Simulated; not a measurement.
The system is CrN.

```
CELL_PARAMETERS angstrom
2.67179 0.00000 0.00000
-1.33589 2.31383 0.00000
0.00000 0.00000 2.57894
ATOMIC_POSITIONS crystal
Cr 0.66667 0.33333 0.50000
N 0.33333 0.66667 0.00000
```

The cell comes from a database or a generator and needn't be the stable form of this composition.

Base run:

| Property | Result |
| --- | --- |
| Program | unnamed code |
| Functional | PBE |
| Potentials or basis | built-in PAW |
| Cutoff | 420 eV (not typed: the program's choice for these potentials) |
| k mesh | 10 × 10 × 9 |
| Occupations | fermi-dirac, width 0.05 eV |
| Spin | collinear spin, ferromagnetic start |
| Starting moments | [3.0, 0.0] μB |
| Fixed moment | 3 μB |

Its results: pressure 63.7 GPa; site moments Cr +2.41; N -0.03 μB.

Question: The run is repeated on the same cell with these changes: fixed moment from 3 μB to 0.8 μB; moments at the start from [3.0, 0.0] to [0.8, 0.0]. What comes out?

Answer: Pressure 8.5 GPa; site moments Cr +0.75; N -0.05 μB.

Caveats: the total moment is fixed, so each spin has its own Fermi level; a cell with one magnetic atom can't hold antiferromagnetic order, which such compounds often take; the thresholds are loose for stress; the pressure on the cell as given is tens of GPa (some runs).

Cost: of two timed runs behind this (PBE single point; inputs of 2 atoms), the shorter took 1.5 s of wall time and the longer 1.6 s, on 2 threads of Intel Xeon Platinum 8375C (Ice Lake). Launch command: `dft run input.yaml --threads 2 --pin off --max-ram 5632MiB --backend cpu --events-out ev --progress --plain --runs-dir out`. The hosts were shared, so the times are rough. The program was a development build.
